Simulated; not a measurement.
A relaxation computed with an electronic-structure code, from input to last step.

```yaml
crystal:
  lattice:
    - [3.0076167072, -1.7368103336, 0.0022145163]
    - [3.0076167072, 1.7368103336, 0.0022145163]
    - [-2.0102776996, 0.0, 5.931088404]
  atoms:
    - { symbol: Ni, position: [0.0, 0.0, 0.0], spin: 1.76 }
    - { symbol: Cl, position: [0.2593958903, 0.2593958903, 0.7783084106], spin: 0.19 }
    - { symbol: Cl, position: [0.7406041097, 0.7406041097, 0.2216915894], spin: 0.19 }
basis:
  ecutwfc: 500
kpoints:
  mp_grid: { grid: [10, 10, 6] }
hamiltonian:
  xc: r2scan
scf:
  occupations: { method: gaussian, width: 0.02 }
output:
  forces: true
  stress: true
  eigenvalues: true
  populations: true
magnetization:
  spin_polarized: true
relax:
  adjacent_minimum: "off"
  f_tol: 0.005
  max_steps: 80
  cell: { stress_tol: 0.05 }
```

```bash
dft run input.yaml --threads 1 --pin off --max-ram 2560MiB --backend cpu --events-out ev --progress --plain --runs-dir out
```

The calculation used DFT r2SCAN, scalar-relativistic, plane waves, PAW.

Of 4 frames 3 are shown, positions in Å and forces in eV/Å; the SCF threshold varies from step to step. Steps run on the plane waves of an earlier cell, with a Pulay correction in the pressure. The basis is chosen afresh for the last frame, the zero of the energies, and at times for earlier ones too; energy and pressure step there, also at an unchanged geometry.

```xyz
3
Lattice="3.0076 -1.7368 0.0022 3.0076 1.7368 0.0022 -2.0103 0.0000 5.9311" Properties=species:S:1:pos:R:3:forces:R:3 pbc="T T T" step=1 free_energy_over_end_meV_per_atom=0.16 pressure_GPa=-0.03
Ni    0.0000    0.0000    0.0000    0.0000    0.0000    0.0000
Cl   -0.0043    0.0000    4.6174    0.0004    0.0000    0.0068
Cl    4.0092    0.0000    1.3182   -0.0004    0.0000   -0.0068
3
Lattice="3.0059 -1.7355 0.0023 3.0059 1.7355 0.0023 -2.0090 0.0000 5.9566" Properties=species:S:1:pos:R:3:forces:R:3 pbc="T T T" step=2 free_energy_over_end_meV_per_atom=0.09 pressure_GPa=0.01
Ni    0.0000    0.0000    0.0000    0.0000    0.0000    0.0000
Cl   -0.0042    0.0000    4.6421    0.0006    0.0000    0.0028
Cl    4.0070    0.0000    1.3191   -0.0006    0.0000   -0.0028
3
Lattice="3.0043 -1.7346 0.0023 3.0043 1.7346 0.0023 -2.0080 0.0000 5.9996" Properties=species:S:1:pos:R:3:forces:R:3 pbc="T T T" step=4 free_energy_over_end_meV_per_atom=0.00 pressure_GPa=0.03
Ni    0.0000    0.0000    0.0000    0.0000    0.0000    0.0000
Cl   -0.0041    0.0000    4.6846    0.0001    0.0000   -0.0046
Cl    4.0048    0.0000    1.3196   -0.0001    0.0000    0.0046
```

Time: 4.8 min on 1 thread of Arm Neoverse V2, on a shared host, peak memory 0.85 GiB.

The state reached may not be the lowest one. The cell holds one magnetic atom, so it can only be ferromagnetic; an antiferromagnetic order may lie lower. The cell holds layers, and r2SCAN describes their binding at middle range but leaves out its long-range dispersion part.